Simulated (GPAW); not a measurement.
Crystal: KI.

```
I K
1.0
     0.00000    3.53277    3.53277
     3.53277    0.00000    3.53277
     3.53277    3.53277    0.00000
I K
1 1
Direct
  0.50000 0.50000 0.50000
  0.00000 0.00000 0.00000
```

```yaml
Program: GPAW 26.7.0
Task: relaxation of cell and atoms
Functional: RPBE
Dispersion: D3(BJ)
Potentials_or_basis: the program's PAW data sets (release 1.2.1) made for this functional
Cutoff: 600 eV
Basis: pw
k_mesh: 7 × 7 × 7
Occupations: fermi-dirac, width 0.05 eV
Spin: no spin polarisation
```

At the start: pressure -4.4 GPa; volume 44.09 Å³/atom.

Task: Where does the relaxation end?

Result: Over 5 steps the energy falls by 246.1 meV/atom and the volume is 31.54 Å³/atom (-28.5 %); space group Fm-3m (No. 225, to 0.05 Å).

Step by step:
```tsv
step	energy change (eV)	largest force (eV/Å)	pressure (GPa)	volume (Å³)
1	0.0000	0.0000	-4.43	88.18
2	-0.0629	0.0000	-4.38	85.91
3	-0.4918	0.0000	-0.27	63.64
4	-0.4921	0.0000	0.17	62.73
5	-0.4923	0.0000	0.00	63.08
```

Final structure:
```
I K
1.0
     0.00000    3.15959    3.15959
     3.15959    0.00000    3.15959
     3.15959    3.15959    0.00000
I K
1 1
Cartesian
  3.1596 3.1596 3.1596
  0.0000 0.0000 0.0000
```

Caveat: the real-space grid changes only in steps as the cell moves; the volume moved by over 15 % at a fixed basis, so the end points are rough.

Timing: the RPBE+D3(BJ) cell relaxation behind this (2 atoms in its input) took 82 s (wall time) on one thread of Arm Neoverse V1. The host was shared with other jobs.
